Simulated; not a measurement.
# ZnSe: a line through an energy map

How does the energy of ZnSe (F-43m, No. 216; 2 atoms in the cell) vary with strain +e along z and -e/2 along x and y, at strain +e along x and -e along y = 0 %?

Computed with an electronic-structure code (DFT LDA, scalar-relativistic, plane waves, PAW, unless a step's input says otherwise).

8 further runs of the same task are left out: 8 set aside as unsound or not needed.

### 1 The structure to begin with

The structure is cubic, space group F-43m (No. 216). Conventional cell: a = 5.567 Å, b = 5.567 Å, c = 5.567 Å, α = 90.00°, β = 90.00°, γ = 90.00°. Zn (site symmetry -43m) is surrounded by 4 Se at 2.41 Å. Around Se (site symmetry -43m) lie 4 Zn at 2.41 Å.

As a file:

```cif
data_structure
_symmetry_space_group_name_H-M 'P 1'
_symmetry_Int_Tables_number 1
_cell_length_a 3.9366
_cell_length_b 3.9366
_cell_length_c 3.9366
_cell_angle_alpha 60.000
_cell_angle_beta 60.000
_cell_angle_gamma 60.000
_cell_volume 43.14
loop_
_atom_site_label
_atom_site_type_symbol
_atom_site_fract_x
_atom_site_fract_y
_atom_site_fract_z
_atom_site_occupancy
Zn1 Zn 0.00000 0.00000 0.00000 1
Se1 Se 0.75000 0.75000 0.75000 1
```

It is the result of an earlier relaxation at this level (volume 21.57 Å³/atom; gap on the mesh: 1.25 eV).

### 2 The scan

The energy is mapped over two homogeneous strains; x, y and z are the crystal's own axes (z along the conventional c), which in the input's Cartesian frame point along (1.00, 0.00, 0.00), (0.00, 0.00, -1.00), (0.00, 1.00, 0.00).

- strain +e along x and -e along y: 9 values from −4 to 4 %
- strain +e along z and -e/2 along x and y: 9 values from −11.00 to 11.00 %

Nothing else is relaxed (symmetry fixes all fractional coordinates). Energies count from the relaxed crystal. Points are written as (first, second).

### 3 Grid point (0 %, −11.00 %)

The input, input.yaml:

```yaml
crystal:
  lattice:
    - [0.0, 2.4774125984, 2.9367081925]
    - [2.9367081925, 0.0, 2.9367081925]
    - [2.9367081925, 2.4774125984, 0.0]
  atoms:
    - { symbol: Zn, position: [0.0, 0.0, 0.0] }
    - { symbol: Se, position: [0.75, 0.75, 0.75] }
basis:
  ecutwfc: 520.0
kpoints:
  mp_grid: { grid: [8, 8, 8] }
hamiltonian:
  xc: lda
  pseudopotentials: { kind: paw, paw: { folder: soft_1 } }
scf:
  occupations: { method: gaussian, width: 0.05 }
output:
  forces: true
  stress: true
  eigenvalues: true
```

The run is started by

```sh
$ dft run input.yaml --threads 1 --pin off --max-ram 2048MiB --backend cpu --events-out ev --progress --plain --runs-dir out
```

The log of the run, cut to the lines that bear on the results:

```text
Warning: <dir> the record states the generating functional pbe (its physics header spells it `PBE`), which answers neither for hamiltonian.xc's functional nor for the lda family's — results may be inconsistent (PPs are generated against a specific XC)
[...]
Warning: RAYON_NUM_THREADS=1 ignored (pool sized by the plan → 1); use --threads N
[...]
Pseudopotentials: kind: paw
Pseudopotential: Zn, paw, valence charge 12, recommended cutoff 420 eV (normal), <dir>
Pseudopotential: Se, paw, valence charge 16, recommended cutoff 420 eV (normal), <dir>
Functional definition: SPW92
[...]
Crystal: 2 atoms, lattice volume = 42.732 Å³
Basis set: ecut = 520 eV, 1153 PW (Γ)
Bands: 18, of which v1, the nominal top of the filled ones, is band 14 counted from 1 (13 counted from 0)
Symmetry: 8 space group operations
Space group: I-4m2 (ITA 119), of the structure as read, at distance tolerance 3.5e-5 Å
k-points: 59 of 512 (time reversal used)
[...]
SCF iter   1: F=—  HF=-8631.127070 eV  |F-HF|=—  |Δ(HF+E_count)|=         —  Δρ=6.05e-2  dr2=9.81e-1  ethr=3.10e-3  ⟨swp⟩=6.0  Hψ=5882  notcnv=0
[...]
SCF iter   8: F=-8630.783708 eV  HF=-8630.783708 eV  |F-HF|=3.65e-8  |Δ(HF+E_count)|=   3.21e-7  Δρ=1.35e-5  dr2=4.10e-8  ethr=3.57e-10  ⟨swp⟩=3.0  Hψ=4743  notcnv=0
[...]
SCF converged after 8 iterations
Free energy (F): -8630.783708 eV
[...]
E sigma→0 (E₀):  -8630.783708 eV
Fermi energy:    7.820876 eV
[...]
--- Forces (eV/Å), atoms counted from 1 ---
  atom   1  Zn    -0.00000000     0.00000000    -0.00000000
  atom   2  Se     0.00000000     0.00000000    -0.00000000
[...]
--- Stress (GPa, compression-positive) ---
       -1.595959      -0.000000       0.000000
       -0.000000       3.020594       0.000000
        0.000000       0.000000      -1.595959
  P = ⅓ Tr σ = -0.0571 GPa (-0.571 kbar)
--- Band table (eV; the first three rows and the last of 59) ---
  k-point 0: bands = ["-40.0835", "-40.0773", "-40.0600", "-40.0600", "-40.0483", "-6.6090", "0.2014", "0.2014", "0.2611", "0.5807", "0.6231", "6.8910", "6.8910", "7.3693", "8.2724", "12.9312", "13.0086", "13.0086"]
[...]
```

Wall time 3.7 s (1 thread of Intel Xeon 6975P-C (Granite Rapids), shared host); peak memory 0.42 GiB.

That is 39.7 meV/atom from the zero.

### 4 The run at (0 %, −8.25 %)

input.yaml: that of step 3 with these lines changed.

```diff
@@ -2,5 +2,5 @@
   lattice:
-    - [0.0, 2.4774125984, 2.9367081925]
-    - [2.9367081925, 0.0, 2.9367081925]
-    - [2.9367081925, 2.4774125984, 0.0]
+    - [0.0, 2.5539618641, 2.8984335596]
+    - [2.8984335596, 0.0, 2.8984335596]
+    - [2.8984335596, 2.5539618641, 0.0]
   atoms:
```

The run is started by

```sh
$ dft run input.yaml --threads 1 --pin off --max-ram 2048MiB --backend cpu --events-out ev --progress --plain --runs-dir out
```

The log of the run, cut to the lines that bear on the results:

```text
[...]
SCF converged after 8 iterations
Free energy (F): -8630.816311 eV
[...]
E sigma→0 (E₀):  -8630.816311 eV
Fermi energy:    7.752057 eV
[...]
--- Forces (eV/Å), atoms counted from 1 ---
  atom   1  Zn    -0.00000000     0.00000000     0.00000000
  atom   2  Se     0.00000000     0.00000000     0.00000000
[...]
--- Stress (GPa, compression-positive) ---
       -1.278388       0.000000       0.000000
       -0.000000       2.488278       0.000000
        0.000000       0.000000      -1.278388
  P = ⅓ Tr σ = -0.0228 GPa (-0.228 kbar)
--- Band table (eV; the first three rows and the last of 59) ---
  k-point 0: bands = ["-40.1439", "-40.1379", "-40.1256", "-40.1256", "-40.1152", "-6.6618", "0.1465", "0.1465", "0.1942", "0.5399", "0.5726", "6.8810", "6.8810", "7.2642", "8.2399", "12.7998", "12.8536", "12.8536"]
[...]
```

Wall time 4.3 s (1 thread of Intel Xeon 6975P-C (Granite Rapids), shared host); peak memory 0.42 GiB.

That is 23.4 meV/atom from the zero.

### 5 Point (0 %, −5.50 %)

input.yaml: that of step 4 with these lines changed.

```diff
@@ -2,5 +2,5 @@
   lattice:
-    - [0.0, 2.5539618641, 2.8984335596]
-    - [2.8984335596, 0.0, 2.8984335596]
-    - [2.8984335596, 2.5539618641, 0.0]
+    - [0.0, 2.6305111297, 2.8601589268]
+    - [2.8601589268, 0.0, 2.8601589268]
+    - [2.8601589268, 2.6305111297, 0.0]
   atoms:
```

The run is started by

```sh
$ dft run input.yaml --threads 1 --pin off --max-ram 2048MiB --backend cpu --events-out ev --progress --plain --runs-dir out
```

The log of the run, cut to the lines that bear on the results:

```text
Warning: <dir> the record states the generating functional pbe (its physics header spells it `PBE`), which answers neither for hamiltonian.xc's functional nor for the lda family's — results may be inconsistent (PPs are generated against a specific XC)
[...]
Warning: RAYON_NUM_THREADS=1 ignored (pool sized by the plan → 1); use --threads N
[...]
Pseudopotentials: kind: paw
Pseudopotential: Zn, paw, valence charge 12, recommended cutoff 420 eV (normal), <dir>
Pseudopotential: Se, paw, valence charge 16, recommended cutoff 420 eV (normal), <dir>
Functional definition: SPW92
[...]
Crystal: 2 atoms, lattice volume = 43.038 Å³
Basis set: ecut = 520 eV, 1161 PW (Γ)
Bands: 18, of which v1, the nominal top of the filled ones, is band 14 counted from 1 (13 counted from 0)
Symmetry: 8 space group operations
Space group: I-4m2 (ITA 119), of the structure as read, at distance tolerance 3.5e-5 Å
k-points: 59 of 512 (time reversal used)
[...]
SCF iter   1: F=—  HF=-8631.187550 eV  |F-HF|=—  |Δ(HF+E_count)|=         —  Δρ=6.03e-2  dr2=9.91e-1  ethr=3.10e-3  ⟨swp⟩=6.0  Hψ=5944  notcnv=0
[...]
SCF iter   8: F=-8630.841310 eV  HF=-8630.841310 eV  |F-HF|=2.74e-8  |Δ(HF+E_count)|=   2.36e-7  Δρ=1.19e-5  dr2=3.18e-8  ethr=3.57e-10  ⟨swp⟩=3.0  Hψ=4701  notcnv=0
[...]
SCF converged after 8 iterations
Free energy (F): -8630.841310 eV
[...]
E sigma→0 (E₀):  -8630.841310 eV
Fermi energy:    7.691202 eV
[...]
--- Forces (eV/Å), atoms counted from 1 ---
  atom   1  Zn    -0.00000000     0.00000000    -0.00000000
  atom   2  Se     0.00000000    -0.00000000     0.00000000
[...]
--- Stress (GPa, compression-positive) ---
       -0.915013       0.000000      -0.000000
        0.000000       1.813353       0.000000
       -0.000000       0.000000      -0.915013
  P = ⅓ Tr σ = -0.0056 GPa (-0.056 kbar)
--- Band table (eV; the first three rows and the last of 59) ---
  k-point 0: bands = ["-40.1858", "-40.1800", "-40.1732", "-40.1732", "-40.1642", "-6.6990", "0.1102", "0.1102", "0.1441", "0.5136", "0.5359", "6.8885", "6.8885", "7.1633", "8.2191", "12.7112", "12.7447", "12.7447"]
[...]
```

Wall time 3.8 s (1 thread of Intel Xeon 6975P-C (Granite Rapids), shared host); peak memory 0.42 GiB.

Energy on the map's scale: 10.9 meV/atom.

### 6 The run at (0 %, −2.75 %)

input.yaml: that of step 5 with these lines changed.

```diff
@@ -2,5 +2,5 @@
   lattice:
-    - [0.0, 2.6305111297, 2.8601589268]
-    - [2.8601589268, 0.0, 2.8601589268]
-    - [2.8601589268, 2.6305111297, 0.0]
+    - [0.0, 2.7070603954, 2.8218842939]
+    - [2.8218842939, 0.0, 2.8218842939]
+    - [2.8218842939, 2.7070603954, 0.0]
   atoms:
```

The run is started by

```sh
$ dft run input.yaml --threads 1 --pin off --max-ram 2048MiB --backend cpu --events-out ev --progress --plain --runs-dir out
```

The log of the run, cut to the lines that bear on the results:

```text
Warning: <dir> the record states the generating functional pbe (its physics header spells it `PBE`), which answers neither for hamiltonian.xc's functional nor for the lda family's — results may be inconsistent (PPs are generated against a specific XC)
[...]
Warning: RAYON_NUM_THREADS=1 ignored (pool sized by the plan → 1); use --threads N
[...]
Pseudopotentials: kind: paw
Pseudopotential: Zn, paw, valence charge 12, recommended cutoff 420 eV (normal), <dir>
Pseudopotential: Se, paw, valence charge 16, recommended cutoff 420 eV (normal), <dir>
Functional definition: SPW92
[...]
Crystal: 2 atoms, lattice volume = 43.113 Å³
Basis set: ecut = 520 eV, 1187 PW (Γ)
Bands: 18, of which v1, the nominal top of the filled ones, is band 14 counted from 1 (13 counted from 0)
Symmetry: 8 space group operations
Space group: I-4m2 (ITA 119), of the structure as read, at distance tolerance 3.5e-5 Å
k-points: 59 of 512 (time reversal used)
[...]
SCF iter   1: F=—  HF=-8631.204420 eV  |F-HF|=—  |Δ(HF+E_count)|=         —  Δρ=6.03e-2  dr2=9.94e-1  ethr=3.10e-3  ⟨swp⟩=6.1  Hψ=5931  notcnv=0
[...]
SCF iter   8: F=-8630.857350 eV  HF=-8630.857350 eV  |F-HF|=2.50e-8  |Δ(HF+E_count)|=   2.32e-7  Δρ=1.15e-5  dr2=2.94e-8  ethr=3.57e-10  ⟨swp⟩=3.2  Hψ=4903  notcnv=0
[...]
SCF converged after 8 iterations
Free energy (F): -8630.857350 eV
[...]
E sigma→0 (E₀):  -8630.857350 eV
Fermi energy:    7.635242 eV
[...]
--- Forces (eV/Å), atoms counted from 1 ---
  atom   1  Zn    -0.00000000    -0.00000000     0.00000000
  atom   2  Se     0.00000000     0.00000000    -0.00000000
[...]
--- Stress (GPa, compression-positive) ---
       -0.492710      -0.000000       0.000000
       -0.000000       0.985067      -0.000000
        0.000000      -0.000000      -0.492710
  P = ⅓ Tr σ = -0.0001 GPa (-0.001 kbar)
--- Band table (eV; the first three rows and the last of 59) ---
  k-point 0: bands = ["-40.2092", "-40.2037", "-40.2027", "-40.2027", "-40.1954", "-6.7211", "0.0916", "0.0916", "0.1096", "0.5007", "0.5121", "6.9139", "6.9139", "7.0623", "8.2082", "12.6632", "12.6791", "12.6791"]
[...]
```

Run time: 4 s. Hardware: 1 thread of Intel Xeon 6975P-C (Granite Rapids), shared host; peak memory 0.42 GiB.

On the map this point reads 2.8 meV/atom.

### 7 Point (0 %, 2.75 %)

input.yaml: that of step 6 with these lines changed.

```diff
@@ -2,5 +2,5 @@
   lattice:
-    - [0.0, 2.7070603954, 2.8218842939]
-    - [2.8218842939, 0.0, 2.8218842939]
-    - [2.8218842939, 2.7070603954, 0.0]
+    - [0.0, 2.8601589268, 2.7453350283]
+    - [2.7453350283, 0.0, 2.7453350283]
+    - [2.7453350283, 2.8601589268, 0.0]
   atoms:
```

The run is started by

```sh
$ dft run input.yaml --threads 1 --pin off --max-ram 2048MiB --backend cpu --events-out ev --progress --plain --runs-dir out
```

The log of the run, cut to the lines that bear on the results:

```text
[...]
SCF converged after 8 iterations
Free energy (F): -8630.856877 eV
[...]
E sigma→0 (E₀):  -8630.856877 eV
Fermi energy:    7.614928 eV
[...]
--- Forces (eV/Å), atoms counted from 1 ---
  atom   1  Zn    -0.00000000     0.00000000     0.00000000
  atom   2  Se     0.00000000     0.00000000     0.00000000
[...]
--- Stress (GPa, compression-positive) ---
        0.573564      -0.000000       0.000000
        0.000000      -1.139372       0.000000
        0.000000       0.000000       0.573564
  P = ⅓ Tr σ = 0.0026 GPa (0.026 kbar)
--- Band table (eV; the first three rows and the last of 59) ---
  k-point 0: bands = ["-40.2071", "-40.2071", "-40.2039", "-40.2001", "-40.1950", "-6.7212", "0.0841", "0.1039", "0.1039", "0.5004", "0.5120", "6.8479", "7.0211", "7.0211", "8.2073", "12.6683", "12.6683", "12.6831"]
[...]
```

Run time: 4.3 s. Hardware: 1 thread of Intel Xeon 6975P-C (Granite Rapids), shared host; peak memory 0.41 GiB.

On the map this point reads 3.1 meV/atom.

### 8 The run at (0 %, 8.25 %)

input.yaml: that of step 7 with these lines changed.

```diff
@@ -2,5 +2,5 @@
   lattice:
-    - [0.0, 2.8601589268, 2.7453350283]
-    - [2.7453350283, 0.0, 2.7453350283]
-    - [2.7453350283, 2.8601589268, 0.0]
+    - [0.0, 3.0132574581, 2.6687857626]
+    - [2.6687857626, 0.0, 2.6687857626]
+    - [2.6687857626, 3.0132574581, 0.0]
   atoms:
```

The run is started by

```sh
$ dft run input.yaml --threads 1 --pin off --max-ram 2048MiB --backend cpu --events-out ev --progress --plain --runs-dir out
```

The log of the run, cut to the lines that bear on the results:

```text
[...]
SCF converged after 8 iterations
Free energy (F): -8630.803630 eV
[...]
E sigma→0 (E₀):  -8630.803630 eV
Fermi energy:    7.712776 eV
[...]
--- Forces (eV/Å), atoms counted from 1 ---
  atom   1  Zn    -0.00000000     0.00000000     0.00000000
  atom   2  Se     0.00000000     0.00000000    -0.00000000
[...]
--- Stress (GPa, compression-positive) ---
        2.002461       0.000000       0.000000
       -0.000000      -3.856482       0.000000
        0.000000       0.000000       2.002461
  P = ⅓ Tr σ = 0.0495 GPa (0.495 kbar)
--- Band table (eV; the first three rows and the last of 59) ---
  k-point 0: bands = ["-40.1388", "-40.1369", "-40.1369", "-40.1145", "-40.1097", "-6.6644", "0.1112", "0.1761", "0.1761", "0.5323", "0.5675", "6.6083", "7.2087", "7.2087", "8.2151", "12.8069", "12.8069", "12.8496"]
[...]
```

Wall time 3.1 s (1 thread of Intel Xeon 6975P-C (Granite Rapids), shared host); peak memory 0.42 GiB.

On the map this point reads 29.7 meV/atom.

### 9 Point (0 %, 11.00 %)

input.yaml: that of step 8 with these lines changed.

```diff
@@ -2,5 +2,5 @@
   lattice:
-    - [0.0, 3.0132574581, 2.6687857626]
-    - [2.6687857626, 0.0, 2.6687857626]
-    - [2.6687857626, 3.0132574581, 0.0]
+    - [0.0, 3.0898067238, 2.6305111297]
+    - [2.6305111297, 0.0, 2.6305111297]
+    - [2.6305111297, 3.0898067238, 0.0]
   atoms:
```

The run is started by

```sh
$ dft run input.yaml --threads 1 --pin off --max-ram 2048MiB --backend cpu --events-out ev --progress --plain --runs-dir out
```

The log of the run, cut to the lines that bear on the results:

```text
Warning: <dir> the record states the generating functional pbe (its physics header spells it `PBE`), which answers neither for hamiltonian.xc's functional nor for the lda family's — results may be inconsistent (PPs are generated against a specific XC)
[...]
Warning: RAYON_NUM_THREADS=1 ignored (pool sized by the plan → 1); use --threads N
[...]
Pseudopotentials: kind: paw
Pseudopotential: Zn, paw, valence charge 12, recommended cutoff 420 eV (normal), <dir>
Pseudopotential: Se, paw, valence charge 16, recommended cutoff 420 eV (normal), <dir>
Functional definition: SPW92
[...]
Crystal: 2 atoms, lattice volume = 42.760 Å³
Basis set: ecut = 520 eV, 1159 PW (Γ)
Bands: 18, of which v1, the nominal top of the filled ones, is band 14 counted from 1 (13 counted from 0)
Symmetry: 8 space group operations
Space group: I-4m2 (ITA 119), of the structure as read, at distance tolerance 3.5e-5 Å
k-points: 59 of 512 (time reversal used)
[...]
SCF iter   1: F=—  HF=-8631.095766 eV  |F-HF|=—  |Δ(HF+E_count)|=         —  Δρ=6.04e-2  dr2=9.76e-1  ethr=3.10e-3  ⟨swp⟩=6.1  Hψ=5971  notcnv=0
[...]
SCF iter   8: F=-8630.753830 eV  HF=-8630.753830 eV  |F-HF|=2.49e-8  |Δ(HF+E_count)|=   2.64e-7  Δρ=1.17e-5  dr2=3.04e-8  ethr=3.57e-10  ⟨swp⟩=3.2  Hψ=4921  notcnv=0
[...]
SCF converged after 8 iterations
Free energy (F): -8630.753830 eV
[...]
E sigma→0 (E₀):  -8630.753830 eV
Fermi energy:    7.775221 eV
[...]
--- Forces (eV/Å), atoms counted from 1 ---
  atom   1  Zn    -0.00000000    -0.00000000     0.00000000
  atom   2  Se     0.00000000     0.00000000    -0.00000000
[...]
--- Stress (GPa, compression-positive) ---
        2.879086      -0.000000       0.000000
       -0.000000      -5.417527      -0.000000
        0.000000      -0.000000       2.879086
  P = ⅓ Tr σ = 0.1135 GPa (1.135 kbar)
--- Band table (eV; the first three rows and the last of 59) ---
  k-point 0: bands = ["-40.0779", "-40.0731", "-40.0731", "-40.0422", "-40.0376", "-6.6153", "0.1426", "0.2325", "0.2325", "0.5632", "0.6105", "6.4799", "7.3351", "7.3351", "8.2134", "12.9290", "12.9290", "12.9853"]
[...]
```

It took 3.8 s on 1 thread of Intel Xeon 6975P-C (Granite Rapids), shared host; peak memory 0.42 GiB.

That is 54.6 meV/atom from the zero.

### 10 The line in numbers

| strain +e along z and -e/2 along x and y (%) | step | energy (meV/atom) | slope (meV/atom per %) | pressure (GPa) | band gap on the k-mesh (eV) |
| --- | --- | --- | --- | --- | --- |
| −11.00 | 3 | 39.7 | −6.5 | −0.057 | 0.90 |
| −8.25 | 4 | 23.4 | −5.3 | −0.023 | 0.98 |
| −5.50 | 5 | 10.9 | −3.8 | −0.006 | 1.06 |
| −2.75 | 6 | 2.8 | −2.0 | 0.000 | 1.15 |
| 0.00 | – | 0.0 | 0.0 | 0.000 | 1.25 |
| 2.75 | 7 | 3.1 | 2.3 | 0.003 | 1.19 |
| 5.50 | – | 12.7 | 4.8 | 0.016 | 1.11 |
| 8.25 | 8 | 29.7 | 7.6 | 0.049 | 1.01 |
| 11.00 | 9 | 54.6 | 10.6 | 0.114 | 0.88 |

Energies count from the relaxed crystal. Rows without a step come from runs not printed here or follow by symmetry. Slopes come from the forces (and the stress, where the cell changes), not from differences of energies.

In words: Along the line the energy is lowest at 0.00 %, 0.0 meV/atom from the zero. A fit to energies and slopes at the lowest point and its two neighbours puts the minimum at 0.000 %, with a curvature of about 0.78 meV/atom per %². Divided by the reference volume, that is a stiffness of about 58 GPa for this pattern of strain. The highest point computed, at 11.00 %, lies 54.6 meV/atom above the lowest. This is one cut through a surface in two coordinates; it holds the lowest point sampled, which need not be a minimum.

The gaps are Kohn-Sham values of a semilocal functional, not quasiparticle or optical gaps. Such gaps usually fall short of the measured ones.
